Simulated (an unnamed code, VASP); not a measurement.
# BaS3: VASP beside the unnamed code

```xyz
8
Lattice="6.9520 0.0000 0.0000 0.0000 6.9520 0.0000 0.0000 0.0000 4.2160" Properties=species:S:1:pos:R:3 pbc="T T T"
Ba    3.4760    3.4760    0.0000
Ba    0.0000    0.0000    0.0000
S     4.7126    5.7153    2.0034
S     5.7153    2.2394    2.2126
S     3.4760    0.0000    0.8917
S     0.0000    3.4760    3.3243
S     2.2394    1.2366    2.0034
S     1.2366    4.7126    2.2126
```

The cell comes from a database or a generator and needn't be the stable form of this composition.

Alike in both runs: task single point; functional PBEsol; k mesh 4 × 4 × 4; occupations gaussian, width 0.1 eV; no spin polarisation.

|  | VASP | unnamed code |
| --- | --- | --- |
| version | VASP 6.6.1 | unnamed code |
| potentials or method | VASP PAW PBE potentials, release 64 (Ba_sv, S) | scalar-relativistic, plane waves, PAW |
| plane-wave cutoff (eV) | 520 | 420 |
| valence electrons in the cell | 56 | 56 |

The unnamed code gave:

```
gap on the k mesh at the Fermi level (eV) : 1.37
least direct gap on the mesh (eV)         : 1.37
pressure (GPa)                            : -2.1
rms of the force components (eV/Å)        : 0.117
```

Q: Which values does VASP return?

A: gap on the k mesh at the Fermi level (eV): 1.35; least direct gap on the mesh (eV): 1.35; pressure (GPa): -1.8; rms of the force components (eV/Å): 0.075.

Atom by atom the forces differ by 0.043 eV/Å (rms over components).

Caveats: the PAW data sets were made with another functional, which shifts forces and pressure a little (VASP); spin-orbit coupling is left out, which moves the levels of the heavy elements. A k mesh can miss the band edges.

Cost of the runs:

|  | VASP | unnamed code |
| --- | --- | --- |
| wall time | not given | 3.2 s |
| run on | 1 core | 4 threads |
| processor | Intel Xeon Platinum 8375C (Ice Lake) | not recorded |
| launch command | `mpirun -np 1 vasp_std > vasp.out` | `dft run input.yaml --threads 4 --pin off --max-ram 5120MiB --backend cpu --events-out ev --progress --plain --runs-dir out` |

Each time is that of a single run on a host shared with other jobs, which can slow it. A time includes anything else that the run computed. The unnamed code was a development build.
